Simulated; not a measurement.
NbIr:

```
CELL_PARAMETERS angstrom
2.85035 0.00000 0.00000
0.00000 2.85035 0.00000
0.00000 0.00000 3.86100
ATOMIC_POSITIONS crystal
Ir 0.00000 0.00000 0.00000
Nb 0.50000 0.50000 0.50000
```

Base run:

| Item | Value |
| --- | --- |
| Program | unnamed code |
| Functional | PBE |
| Potentials or basis | built-in PAW |
| Cutoff | 420 eV (not typed: the program's choice for these potentials) |
| k mesh | 16 × 16 × 12 |
| Occupations | fermi-dirac, width 0.05 eV |
| Spin | no spin polarisation |

Its results: band gap on the k mesh none (metal or under the smearing width); pressure 6.4 GPa.

After a change of settings the same cell gave: band gap on the k mesh none (metal or under the smearing width); pressure 17.5 GPa. Which change was it?
A. functional from PBE to BLYP; k mesh from 16 × 16 × 12 to 9 × 9 × 7
B. k mesh from 16 × 16 × 12 to 9 × 9 × 7
C. cutoff from 420 eV (not typed: the program's choice for these potentials) to 300 eV; k mesh from 16 × 16 × 12 to 9 × 9 × 7
D. k mesh from 16 × 16 × 12 to 3 × 3 × 3

A.

Caveats: so large a pressure means that the cell lies far from this level's equilibrium, or that cutoff or potentials fall short (some runs); spin-orbit coupling is left out, which moves the levels of the heavy elements (some runs); the PAW data sets come from PBE, with cores solved anew for the run's functional, which leaves a small shift of forces and pressure (some runs).

Wall time of the runs with 2 atoms in the input: PBE single point (3 runs), 0.38 to 5.4 s each; BLYP band structure, 2.1 s; PBE band structure (2 runs), 2.1 to 8.1 s each. They ran on 2 threads of Arm Neoverse V1. Launch command: `dft run input.yaml --threads 2 --pin off --max-ram 5632MiB --backend cpu --events-out ev --progress --plain --runs-dir out`. This isn't a like-for-like benchmark. The hosts were shared, and the program was a development build.
